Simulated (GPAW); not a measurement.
Crystal: AlRh.

```xyz
2
Lattice="2.9773 0.0000 0.0000 0.0000 2.9773 0.0000 0.0000 0.0000 2.9773" Properties=species:S:1:pos:R:3 pbc="T T T"
Rh    1.4887    1.4887    1.4887
Al    0.0000    0.0000    0.0000
```

The cell comes from a database or a generator and needn't be the stable form of this composition.

Base run:

```yaml
Program: GPAW 26.7.0
Functional: LDA
Potentials_or_basis: the program's PAW data sets (release 1.2.1) made for this functional
Cutoff: 600 eV
Basis: pw
k_mesh: 9 × 9 × 9
Occupations: fermi-dirac, width 0.05 eV
Spin: no spin polarisation
```

Its results: pressure -4.5 GPa.

Problem. The run is repeated on the same cell with these changes: functional from LDA to PBEsol; potentials or basis from the program's PAW data sets (release 1.2.1) made for this functional to PAW data sets generated in the run's folder for this functional. What comes out?

Solution. Pressure 0.7 GPa.

Wall times with 2 atoms in the input: LDA band structure, 30 s; PBEsol band structure, 33 s. They ran on one thread of Arm Neoverse V1. The times give a sense of scale, and aren't a controlled comparison. The hosts were shared with other jobs.
